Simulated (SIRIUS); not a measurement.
# SbAs (R3m) in SIRIUS: notebook, part 4 of 4

SIRIUS 7.12.0. The steps go on from the part before.

## 7. Equation of state, RPBE, 27.66 Å³/atom (volume scaled by 1.04)

sirius.json

```json
{
  "control": {
    "processing_unit": "cpu",
    "std_evp_solver_name": "lapack",
    "gen_evp_solver_name": "lapack",
    "verbosity": 2,
    "print_forces": false,
    "ortho_rf": true,
    "use_second_variation": true,
    "rmt_max": 3.0,
    "num_bands_to_print": 24,
    "save_wf": true
  },
  "parameters": {
    "electronic_structure_method": "full_potential_lapwlo",
    "xc_functionals": ["XC_GGA_X_RPBE", "XC_GGA_C_PBE"],
    "core_relativity": "dirac",
    "valence_relativity": "iora",
    "num_fv_states": 30,
    "smearing": "fermi_dirac",
    "smearing_width": 0.0018374661,
    "pw_cutoff": 20,
    "gk_cutoff": 3.5,
    "lmax_apw": 10,
    "lmax_rho": 8,
    "lmax_pot": 8,
    "num_mag_dims": 0,
    "auto_rmt": 0,
    "ngridk": [8, 8, 8],
    "shiftk": [0, 0, 0],
    "num_dft_iter": 80,
    "energy_tol": 1e-07,
    "density_tol": 1e-05,
    "use_symmetry": true
  },
  "settings": {"tol_ne": 1e-10},
  "iterative_solver": {"type": "exact"},
  "mixer": {"type": "anderson", "beta": 0.5, "max_history": 8},
  "unit_cell": {
    "lattice_vectors": [
      [3.8918218424, 2.2469443884, 7.1157683808],
      [-3.8918218424, 2.2469443884, 7.1157683808],
      [0.0, -4.4938887766, 7.1157683808]
    ],
    "atom_types": ["As", "Sb"],
    "atom_files": {"As": "As.json", "Sb": "Sb.json"},
    "atoms": {"As": [[0.22910041, 0.22910041, 0.22910041]], "Sb": [[0.77090159, 0.77090159, 0.77090159]]}
  }
}
```

As.json

```json
{
  "name": "arsenic",
  "symbol": "As",
  "number": 33,
  "mass": 74.9216,
  "rmin": 1e-06,
  "rmt": 2.4,
  "nrmt": 800,
  "rinf": 15.07,
  "core": "1s2s2p",
  "valence": [
    {"basis": [{"enu": -0.03, "dme": 0, "n": 0, "auto": 0}, {"enu": -0.03, "dme": 1, "n": 0, "auto": 0}]},
    {"l": 0, "n": 1, "basis": [{"enu": -0.0514, "dme": 0, "n": 0, "auto": 0}]},
    {"l": 1, "n": 2, "basis": [{"enu": 0.07, "dme": 0, "n": 0, "auto": 0}]},
    {"l": 2, "n": 3, "basis": [{"enu": 0.07, "dme": 0, "n": 0, "auto": 0}]},
    {"l": 3, "n": 4, "basis": [{"enu": 0.07, "dme": 0, "n": 0, "auto": 0}]}
  ],
  "lo": [
    {
      "l": 0,
      "basis": [{"enu": -0.0514, "dme": 0, "n": 0, "auto": 0}, {"enu": -0.0514, "dme": 1, "n": 0, "auto": 0}]
    },
    {
      "l": 0,
      "basis": [{"enu": -0.0514, "dme": 1, "n": 0, "auto": 0}, {"enu": -0.0514, "dme": 2, "n": 0, "auto": 0}]
    },
    {
      "l": 0,
      "basis": [{"enu": -6.6808, "dme": 0, "n": 3, "auto": 1}, {"enu": -6.6808, "dme": 1, "n": 3, "auto": 1}]
    },
    {
      "l": 0,
      "basis": [{"enu": -0.0514, "dme": 0, "n": 0, "auto": 0}, {"enu": 2.0319, "dme": 0, "n": 0, "auto": 0}]
    },
    {"l": 1, "basis": [{"enu": 0.07, "dme": 0, "n": 0, "auto": 0}, {"enu": 0.07, "dme": 1, "n": 0, "auto": 0}]},
    {
      "l": 1,
      "basis": [{"enu": -4.6309, "dme": 0, "n": 3, "auto": 1}, {"enu": -4.6309, "dme": 1, "n": 3, "auto": 1}]
    },
    {
      "l": 1,
      "basis": [{"enu": -4.6309, "dme": 1, "n": 3, "auto": 1}, {"enu": 0.07, "dme": 0, "n": 0, "auto": 0}]
    },
    {"l": 1, "basis": [{"enu": 0.07, "dme": 0, "n": 0, "auto": 0}, {"enu": 3.2644, "dme": 0, "n": 0, "auto": 0}]},
    {"l": 2, "basis": [{"enu": 0.07, "dme": 0, "n": 0, "auto": 0}, {"enu": 0.07, "dme": 1, "n": 0, "auto": 0}]},
    {
      "l": 2,
      "basis": [{"enu": -1.2385, "dme": 0, "n": 3, "auto": 1}, {"enu": -1.2385, "dme": 1, "n": 3, "auto": 1}]
    },
    {
      "l": 2,
      "basis": [{"enu": -1.2385, "dme": 1, "n": 3, "auto": 1}, {"enu": 0.07, "dme": 0, "n": 0, "auto": 0}]
    },
    {"l": 2, "basis": [{"enu": 0.07, "dme": 0, "n": 0, "auto": 0}, {"enu": 3.6811, "dme": 0, "n": 0, "auto": 0}]},
    {"l": 3, "basis": [{"enu": 0.07, "dme": 0, "n": 0, "auto": 0}, {"enu": 0.07, "dme": 1, "n": 0, "auto": 0}]},
    {"l": 3, "basis": [{"enu": 0.07, "dme": 0, "n": 0, "auto": 0}, {"enu": 3.0908, "dme": 0, "n": 0, "auto": 0}]}
  ],
  "free_atom": [... radial grid and density of the free atom, the start of the SCF ...]
}
```

Sb.json

```json
{
  "name": "antimony",
  "symbol": "Sb",
  "number": 51,
  "mass": 121.76,
  "rmin": 1e-06,
  "rmt": 2.54,
  "nrmt": 800,
  "rinf": 15.52,
  "core": "1s2s2p3s3p3d",
  "valence": [
    {"basis": [{"enu": -0.03, "dme": 0, "n": 0, "auto": 0}, {"enu": -0.03, "dme": 1, "n": 0, "auto": 0}]},
    {"l": 0, "n": 1, "basis": [{"enu": -0.0281, "dme": 0, "n": 0, "auto": 0}]},
    {"l": 1, "n": 2, "basis": [{"enu": 0.07, "dme": 0, "n": 0, "auto": 0}]},
    {"l": 2, "n": 3, "basis": [{"enu": 0.07, "dme": 0, "n": 0, "auto": 0}]},
    {"l": 3, "n": 4, "basis": [{"enu": 0.07, "dme": 0, "n": 0, "auto": 0}]}
  ],
  "lo": [
    {
      "l": 0,
      "basis": [{"enu": -0.0281, "dme": 0, "n": 0, "auto": 0}, {"enu": -0.0281, "dme": 1, "n": 0, "auto": 0}]
    },
    {
      "l": 0,
      "basis": [{"enu": -5.187, "dme": 0, "n": 4, "auto": 1}, {"enu": -5.187, "dme": 1, "n": 4, "auto": 1}]
    },
    {
      "l": 0,
      "basis": [{"enu": -5.187, "dme": 1, "n": 4, "auto": 1}, {"enu": -0.0281, "dme": 0, "n": 0, "auto": 0}]
    },
    {
      "l": 0,
      "basis": [{"enu": -0.0281, "dme": 0, "n": 0, "auto": 0}, {"enu": 2.452, "dme": 0, "n": 0, "auto": 0}]
    },
    {"l": 1, "basis": [{"enu": 0.07, "dme": 0, "n": 0, "auto": 0}, {"enu": 0.07, "dme": 1, "n": 0, "auto": 0}]},
    {
      "l": 1,
      "basis": [{"enu": -3.475, "dme": 0, "n": 4, "auto": 1}, {"enu": -3.475, "dme": 1, "n": 4, "auto": 1}]
    },
    {"l": 1, "basis": [{"enu": -3.475, "dme": 1, "n": 4, "auto": 1}, {"enu": 0.07, "dme": 0, "n": 0, "auto": 0}]},
    {"l": 1, "basis": [{"enu": 0.07, "dme": 0, "n": 0, "auto": 0}, {"enu": 2.922, "dme": 0, "n": 0, "auto": 0}]},
    {"l": 2, "basis": [{"enu": 0.07, "dme": 0, "n": 0, "auto": 0}, {"enu": 0.07, "dme": 1, "n": 0, "auto": 0}]},
    {
      "l": 2,
      "basis": [{"enu": -0.9818, "dme": 0, "n": 4, "auto": 1}, {"enu": -0.9818, "dme": 1, "n": 4, "auto": 1}]
    },
    {
      "l": 2,
      "basis": [{"enu": -0.9818, "dme": 1, "n": 4, "auto": 1}, {"enu": 0.07, "dme": 0, "n": 0, "auto": 0}]
    },
    {"l": 2, "basis": [{"enu": 0.07, "dme": 0, "n": 0, "auto": 0}, {"enu": 3.294, "dme": 0, "n": 0, "auto": 0}]},
    {"l": 3, "basis": [{"enu": 0.07, "dme": 0, "n": 0, "auto": 0}, {"enu": 0.07, "dme": 1, "n": 0, "auto": 0}]},
    {"l": 3, "basis": [{"enu": 0.07, "dme": 0, "n": 0, "auto": 0}, {"enu": 2.767, "dme": 0, "n": 0, "auto": 0}]}
  ],
  "free_atom": [... radial grid and density of the free atom, the start of the SCF ...]
}
```

sirius_start.json

```json
{
  "control": {
    "processing_unit": "cpu",
    "std_evp_solver_name": "lapack",
    "gen_evp_solver_name": "lapack",
    "verbosity": 1,
    "print_forces": false,
    "ortho_rf": true,
    "use_second_variation": true,
    "rmt_max": 3.0,
    "num_bands_to_print": 24,
    "save_wf": false
  },
  "parameters": {
    "electronic_structure_method": "full_potential_lapwlo",
    "xc_functionals": ["XC_LDA_X", "XC_LDA_C_PW"],
    "core_relativity": "dirac",
    "valence_relativity": "iora",
    "num_fv_states": 30,
    "smearing": "fermi_dirac",
    "smearing_width": 0.0055123983,
    "pw_cutoff": 20,
    "gk_cutoff": 2.8,
    "lmax_apw": 10,
    "lmax_rho": 8,
    "lmax_pot": 8,
    "num_mag_dims": 0,
    "auto_rmt": 0,
    "ngridk": [3, 3, 3],
    "shiftk": [0, 0, 0],
    "num_dft_iter": 30,
    "energy_tol": 0.01,
    "density_tol": 0.05,
    "use_symmetry": true
  },
  "settings": {"tol_ne": 1e-10},
  "iterative_solver": {"type": "exact"},
  "mixer": {"type": "anderson", "beta": 0.5, "max_history": 8},
  "unit_cell": {
    "lattice_vectors": [
      [3.8918218424, 2.2469443884, 7.1157683808],
      [-3.8918218424, 2.2469443884, 7.1157683808],
      [0.0, -4.4938887766, 7.1157683808]
    ],
    "atom_types": ["As", "Sb"],
    "atom_files": {"As": "As.json", "Sb": "Sb.json"},
    "atoms": {"As": [[0.22910041, 0.22910041, 0.22910041]], "Sb": [[0.77090159, 0.77090159, 0.77090159]]}
  }
}
```

The run is started by

```console
> OMP_NUM_THREADS=1 sirius.scf --input=sirius_start.json --output=start.json
> OMP_NUM_THREADS=1 sirius.scf --input=sirius.json --output=output.json --task=1
```

Run time: 83 s. Hardware: 1 thread of Arm Neoverse V2, shared host; peak memory 0.63 GiB.

Results (log left out):

```
Free energy                                       : -237969.0410 eV
Band gap on the k mesh                            : none (metal or under the smearing width)
All electrons inside the program's atomic spheres : Sb 48.75; As 31.36 (radii As 2.4, Sb 2.54 bohr)
```

## 8. Equation of state, RPBE, 28.19 Å³/atom (volume scaled by 1.06)

Changes to sirius.json since step 7:

```diff
@@ -40,5 +40,5 @@
     "lattice_vectors": [
-      [3.8918218424, 2.2469443884, 7.1157683808],
-      [-3.8918218424, 2.2469443884, 7.1157683808],
-      [0.0, -4.4938887766, 7.1157683808]
+      [3.9166111849, 2.2612565219, 7.1610929683],
+      [-3.9166111849, 2.2612565219, 7.1610929683],
+      [0.0, -4.5225130438, 7.1610929683]
     ],
```

As.json is that of step 7.

Sb.json is that of step 7.

Changes to sirius_start.json since step 7:

```diff
@@ -40,5 +40,5 @@
     "lattice_vectors": [
-      [3.8918218424, 2.2469443884, 7.1157683808],
-      [-3.8918218424, 2.2469443884, 7.1157683808],
-      [0.0, -4.4938887766, 7.1157683808]
+      [3.9166111849, 2.2612565219, 7.1610929683],
+      [-3.9166111849, 2.2612565219, 7.1610929683],
+      [0.0, -4.5225130438, 7.1610929683]
     ],
```

The run is started by

```console
> OMP_NUM_THREADS=1 sirius.scf --input=sirius_start.json --output=start.json
> OMP_NUM_THREADS=1 sirius.scf --input=sirius.json --output=output.json --task=1
```

Wall time 94 s (1 thread of Arm Neoverse V2, shared host); peak memory 0.64 GiB.

Results (log left out):

| Item | Value |
| --- | --- |
| Free energy | -237969.0393 eV |
| Band gap on the k mesh | none (metal or under the smearing width) |
| All electrons inside the program's atomic spheres | Sb 48.73; As 31.35 (radii As 2.4, Sb 2.54 bohr) |

## 9. Equation of state, RPBE

Potentials or basis: all-electron FP-LAPW, apw+lo standard.

No new run: the results of the series are fitted here.

What came out:

- Equilibrium volume: 27.79 Å³/atom
- Bulk modulus at fixed shape and positions: 54 GPa
- Pressure derivative of the bulk modulus: 4.2

Energy against volume, from the lowest point:
| volume (Å³/atom) | energy (meV/atom) |
| --- | --- |
| 25.003 | 56.69 |
| 25.535 | 35.67 |
| 26.067 | 20.09 |
| 26.599 | 9.20 |
| 27.131 | 2.58 |
| 27.663 | 0.00 |
| 28.194 | 0.89 |

Caveat: the cell was scaled at fixed shape and fractional positions, which overstates the stiffness of a crystal with free parameters, most of all of layers and chains. The run has no spin-orbit coupling, so splittings on Sb are missing.
